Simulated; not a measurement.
**AlGaP2: what symmetry allows forces and stress to be**

```
CELL_PARAMETERS angstrom
4.03403 0.00000 0.00000
0.00000 3.96507 -0.07565
0.00000 -0.10677 5.31747
ATOMIC_POSITIONS crystal
Al 0.50000 0.53933 0.48740
Ga 0.00000 0.95181 0.01028
P 0.00000 0.51513 0.30657
P 0.50000 0.99373 0.69574
```

Computed with DFT PBEsol, scalar-relativistic, plane waves, PAW.

Settings: cutoff 420 eV, Γ-centred mesh 8×8×6 on the computed 4-atom cell, Gaussian smearing of 0.02 eV; no spin polarisation.

This distorted cell has space group Pm, with 2 operations.

Question: Without a calculation: in which directions can each atom feel a force?

Answer: A force must be left unchanged by every operation that keeps its atom in place, so it lies in the space that those operations leave fixed. Atoms that the group maps onto each other feel forces of one size.
```tsv
atom	site symmetry	operations at the site	equivalent to atom	allowed force (Cartesian)
Al1	m	2	1	in the plane normal to (1.00, 0.00, 0.00)
Ga2	m	2	2	in the plane normal to (1.00, 0.00, 0.00)
P3	m	2	3	in the plane normal to (1.00, 0.00, 0.00)
P4	m	2	4	in the plane normal to (1.00, 0.00, 0.00)
```

That leaves 8 independent force components of 12, tied by 2 conditions that the forces sum to zero, so 6 remain. A relaxation in this cell that keeps the symmetry moves the atoms in these directions alone.

Question: And the stress tensor?

Answer: It must be invariant under the point group, which leaves 4 independent components: xz, xy vanish.

Question: Do the computed values obey this?

Answer: Yes. Forces (eV/Å):
```
Al1  0.000 -3.272 -0.215
Ga2  0.000  1.009 -0.783
P3   0.000 -1.000 -2.952
P4   0.000  3.263  3.949
```

Stress (GPa, compression positive, xx yy zz yz xz xy): 1.89 4.80 -0.97 7.43 0.00 0.00. The program imposes the same operations on density, forces and stress, so this confirms the analysis and is no independent test of the calculation.

Cost: 1 run of about 0.65 core-minutes, on Arm Neoverse N1 (shared hosts).